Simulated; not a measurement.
# BN: the effect of functional

The system is BN.

```
N B
1.0
     1.26759    0.73184    3.41732
    -1.26759    0.73184    3.41732
     0.00000   -1.46368    3.41732
N B
1 1
Direct
  0.66724 0.66724 0.66724
  0.00033 0.00033 0.00033
```

The cell is a database's computed one.

The cell isn't the ideal one: volume scaled by 1.04.

Alike in all runs:

* Program: an electronic-structure code
* Task: single point
* Potentials or basis: all-electron LAPW, scalar-relativistic
* Basis error allowed: 0.001 eV/atom
* k mesh: 12 × 12 × 12
* Occupations: fermi-dirac, width 0.05 eV
* Spin: no spin polarisation

```csv
functional,cutoff,gap on the mesh (eV),pressure (GPa)
LDA,513 eV (chosen from the basis error),?,?
PBEsol,511 eV (chosen from the basis error),4.14,-8.1
r2SCAN,510 eV (chosen from the basis error),4.74,-9.3
```

Task: What does the run with functional LDA give?

Result: gap on the mesh 4.05 eV; pressure -12.7 GPa.

A k mesh can miss the band edges.

Runs at the PBE level aren't shown here.

Timing: 3 timed runs behind this (inputs of 2 atoms) took 37 to 64 s of wall time each, on one thread of Arm Neoverse N1 or Arm Neoverse V1. The hosts were shared, so the times are rough. The program was a development build.
